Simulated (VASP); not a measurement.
Crystal: MnPt.

```xyz
2
Lattice="2.8300 0.0000 0.0000 0.0000 2.8300 0.0000 0.0000 0.0000 3.6600" Properties=species:S:1:pos:R:3 pbc="T T T"
Pt    1.4150    1.4150    1.8300
Mn    0.0000    0.0000    0.0000
```

Base run:

```yaml
Program: VASP 6.6.1
Functional: PBE
Potentials_or_basis: VASP PAW PBE potentials, release 64 (Pt, Mn_pv)
Cutoff: 520 eV
k_mesh: 11 × 11 × 8
Occupations: gaussian, width 0.1 eV
Spin: collinear spin, typed start
Starting_moments: "[0.0, 4.5] μB"
```

Its results: band gap on the k mesh none (metal or under the smearing width); pressure 4.0 GPa; net moment 4.17 μB per cell; site moments Pt +0.31; Mn +3.72 μB.

The run is repeated on the same cell with these changes: k mesh from 11 × 11 × 8 to 6 × 6 × 4. What comes out?

Band gap on the k mesh none (metal or under the smearing width); pressure 4.1 GPa; net moment 4.27 μB per cell; site moments Pt +0.38; Mn +3.75 μB.

Caveats: some runs use coarse meshes.

Of two timed runs behind this (PBE single point; inputs of 2 atoms), the shorter took 27 s of wall time and the longer 72 s, on one MPI rank of Intel Xeon Platinum 8488C (Sapphire Rapids). Launch command: `mpirun -np 1 vasp_std > vasp.out`. The hosts were shared, so the times are rough.
